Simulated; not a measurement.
## AlRh under changes of volume

One of the cells (13.196 Å³/atom); the others are scaled copies at fixed shape and fractional positions:

```xyz
2
Lattice="2.9773 0.0000 0.0000 0.0000 2.9773 0.0000 0.0000 0.0000 2.9773" Properties=species:S:1:pos:R:3 pbc="T T T"
Rh    1.4887    1.4887    1.4887
Al    0.0000    0.0000    0.0000
```

The cell comes from a database or a generator and needn't be the stable form of this composition.

- Program: an electronic-structure code
- Functional: PBEsol
- Potentials or basis: built-in PAW
- Cutoff: 420 eV (not typed: the program's choice for these potentials)
- k mesh: 9 × 9 × 9
- Occupations: fermi-dirac, width 0.05 eV
- Spin: no spin polarisation

```csv
volume (Å³/atom),energy over the lowest point (meV/atom),pressure (GPa)
12.404,28.30,13.5
12.668,10.61,8.1
12.932,1.48,3.2
13.196,0.00,-1.2
13.460,?,?
13.724,16.80,-8.7
13.988,33.75,-11.8
```

Problem. What does the run at 13.460 Å³/atom give?

Solution. Energy over the lowest point 5.34 meV/atom; pressure -5.1 GPa.

Worked out: A Birch-Murnaghan fit of order 3 (a polynomial in V^(-2/3)) to the other rows has its minimum at 13.12 Å³/atom with B0 = V·E''(V) = 213 GPa and B' = 4.5. It gives 5.34 meV/atom at 13.460 Å³/atom, against the run's 5.34, and -dE/dV = -5.2 GPa, against -5.1.

Energies are extrapolated to zero smearing.

Caveats: the PAW data sets come from PBE, with cores solved anew for the run's functional, which leaves a small shift of forces and pressure.

Timing: 7 timed runs behind this (PBEsol single point; inputs of 2 atoms) took 1.2 to 1.5 s of wall time each (median 1.3 s), on 2 threads of AMD EPYC 7R43 (Zen 3). Launch command: `dft run input.yaml --threads 2 --pin off --max-ram 5632MiB --backend cpu --events-out ev --progress --plain --runs-dir out`. The hosts were shared with other jobs. The program was a development build.
